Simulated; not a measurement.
A run of the program:

input.yaml

```yaml
crystal:
  lattice:
    - [2.83, 0.0, 0.0]
    - [0.0, 2.83, 0.0]
    - [0.0, 0.0, 3.66]
  atoms:
    - { symbol: Pt, position: [0.5, 0.5, 0.5] }
    - { symbol: Mn, position: [0.0, 0.0, 0.0], spin: 8.0 }
hamiltonian:
  xc: pbe
  pseudopotentials: { kind: paw }
magnetization:
  spin_polarized: true
  initial_magnetization: 8.0
  spin_locking: { lock_magnetization: hard }
kpoints:
  mp_grid: { grid: [8, 8, 6] }
scf:
  occupations: { method: fermi_dirac, width: 0.05 }
  lower_state_search: "off"
output:
  forces: true
  stress: true
  eigenvalues: true
```

Potentials or basis: built-in PAW.

The run is started by

```console
$ dft run input.yaml --threads 2 --pin off --max-ram 5632MiB --backend cpu --events-out ev --progress --plain --runs-dir out
```

Hardware: 2 threads of Arm Neoverse V1, on a shared host.

Task: Estimate the wall time of this run.

Result: Wall time 3.1 s on 2 threads of Arm Neoverse V1, with other jobs on the host, peak memory 0.34 GiB. Counts: scf iterations 10, plane waves 545, k points 60, bands 25.
